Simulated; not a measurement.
TiAs:

```
As Ti
1.0
     3.68019    0.00000    0.00000
    -1.84009    3.18714    0.00000
     0.00000    0.00000    6.02367
As Ti
2 2
Direct
  0.33333 0.66667 0.25000
  0.66667 0.33333 0.75000
  0.00000 0.00000 0.00000
  0.00000 0.00000 0.50000
```

The cell is a database's computed one.

Base run:

| Property | Result |
| --- | --- |
| Program | unnamed code |
| Functional | r2SCAN |
| Potentials or basis | built-in PAW |
| Cutoff | 500 eV |
| Density cutoff | 2000 eV |
| k mesh | 8 × 8 × 5 |
| Occupations | fermi-dirac, width 0.05 eV |
| Spin | no spin polarisation |

Its results: band gap on the k mesh none (metal or under the smearing width); pressure -0.1 GPa.

The run is repeated on the same cell with these changes: functional from r2SCAN to PBEsol; cutoff from 500 eV to 420 eV; density cutoff from 2000 eV to 1680 eV. What comes out?

Band gap on the k mesh none (metal or under the smearing width); pressure -3.5 GPa.

Caveats: the PAW data sets come from PBE, with cores solved anew for the run's functional, which leaves a small shift of forces and pressure.

Not every run made on this cell is shown here.

Wall-clock times with 4 atoms in the input: PBEsol band structure, 7.3 s on one thread of Intel Xeon at 2.3 GHz; r2SCAN band structure, 13 s on 2 threads of Arm Neoverse V1. Each time covers all that its run computed. The hosts were shared, so the times are rough. The program was a development build.
